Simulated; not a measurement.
Runs of the program on InTe. Symmetry: Fm-3m, No. 225, cubic system. Conventional cell: a = 6.160 Å, b = 6.160 Å, c = 6.160 Å, α = 90.00°, β = 90.00°, γ = 90.00°. Around Te (site symmetry m-3m) lie 6 In at 3.08 Å. In (site symmetry m-3m) is surrounded by 6 Te at 3.08 Å.

| task | level | cell | k mesh | cutoff (eV) | smearing | basis error allowed | mesh quality | gap on the mesh (eV) | pressure (GPa) |
| --- | --- | --- | --- | --- | --- | --- | --- | --- | --- |
| single point | PBE | as given | 8 × 8 × 8 | 199 | gaussian 0.024 eV | 0.001 eV/atom | not flagged | none | (a) |
| single point | LDA | as given | 8 × 8 × 8 | 199 | gaussian 0.1 eV | 0.001 eV/atom | not flagged | none | -1.3 |
| single point | PBE | as given | 3 × 3 × 3 | 183 | fermi-dirac 0.06 eV | 0.002 eV/atom | coarse | none | 3.3 |
| single point | PBE+D4 | as given | 8 × 8 × 8 | 199 | gaussian 0.1 eV | 0.001 eV/atom | not flagged | none | 0.7 |
| relaxation of cell and atoms | revPBE+D3(BJ) | relaxed | 8 × 8 × 8 | - | fermi-dirac 0.05 eV | 0.001 eV/atom | not flagged | - | 0.0 |

Alike in all rows: potentials or basis all-electron LAPW, scalar-relativistic; no spin polarisation.

Fill in the values left out.

(a) 3.0.

Caveats: some runs use coarse meshes; the k mesh is thin for a metal, which can move the energy by tens of meV per atom (some runs); pairwise dispersion overbinds metals, which lowers pressure and volume (some runs).

A k mesh can miss the band edges, and the runs leave out spin-orbit coupling on In, Te.

A gap of «none» marks a metal or a gap under the smearing width.

Wall time of the runs with 2 atoms in the input: PBE single point (2 runs), 2.9 to 9.9 s each; LDA single point, 9.1 s; PBE+D4 single point, 10 s; revPBE+D3(BJ) cell relaxation, 15 s. They ran on one thread of Arm Neoverse V1. Launch command: `dft run input.yaml --threads 1 --pin off --max-ram 3072MiB --backend cpu --events-out ev --progress --plain --runs-dir out`. Each time covers all that its run computed. The hosts were shared, so the times are rough. The program was a development build.
